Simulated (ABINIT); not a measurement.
Here is an ABINIT 10.8.3 (patched build) calculation.

Contents of run.abi:

```
# Pseudopotentials
pp_dirpath "./"
pseudos "Fe.GGA_PBE-JTH.xml, O.GGA_PBE-JTH.xml, B.GGA_PBE-JTH.xml"

# Structure
acell 3*1.0 Angstrom
rprim
     2.3130000000     1.3354111726     4.8310000000
    -2.3130000000     1.3354111726     4.8310000000
     0.0000000000    -2.6708223453     4.8310000000
ntypat 3
znucl 26 8 5
natom 10
typat 1 1 2 2 2 2 2 2 3 3
xred
     0.0000000000     0.0000000000     0.0000000000
     0.5000000000     0.5000000000     0.5000000000
     0.5481000000     0.2500000000     0.9519000000
     0.2500000000     0.9519000000     0.5481000000
     0.9519000000     0.5481000000     0.2500000000
     0.4519000000     0.7500000000     0.0481000000
     0.7500000000     0.0481000000     0.4519000000
     0.0481000000     0.4519000000     0.7500000000
     0.2500000000     0.2500000000     0.2500000000
     0.7500000000     0.7500000000     0.7500000000

# Plane-wave basis
ecut 26.0
pawecutdg 48.0
pawxcdev 0
pawovlp 30

# k points
kptopt 1
ngkpt 7 7 7
nshiftk 1
shiftk 0.0 0.0 0.0

# Exchange and correlation
ixc 11

# Bands and occupations
nband 46
occopt 3
tsmear 0.05 eV

# Spin
nsppol 2
spinat
     0.0000000000     0.0000000000     3.0000000000
     0.0000000000     0.0000000000     3.0000000000
     0.0000000000     0.0000000000     0.0000000000
     0.0000000000     0.0000000000     0.0000000000
     0.0000000000     0.0000000000     0.0000000000
     0.0000000000     0.0000000000     0.0000000000
     0.0000000000     0.0000000000     0.0000000000
     0.0000000000     0.0000000000     0.0000000000
     0.0000000000     0.0000000000     0.0000000000
     0.0000000000     0.0000000000     0.0000000000

# SCF cycle
nstep 100
tolvrs 1.0e-9

# Output
iomode 3
prtwf 0
prtden 0
prteig 0
prtebands 0
enunit 1
```

Potentials or basis: JTH PAW PBE v2.0.

Run with:

```bash
$ mpirun --bind-to none -np 4 abinit run.abi > log 2>&1
```

(1) What does it give for the largest force?

(2) What does it give for the net moment?

(3) Estimate the site moments.

## Answers

(1) 0.939 eV/Å.

(2) 2.94 μB per cell.

(3) Fe +1.39; O +0.01; B +0.01 μB.

Caveat: the atomic spheres overlap; only a ferromagnetic start was run, and an antiferromagnetic order may lie lower in energy.

The PBE single point behind this (10 atoms in its input) took 6 min on 4 MPI ranks of Intel Xeon 6975P-C (Granite Rapids). The host was shared, so the time is rough.
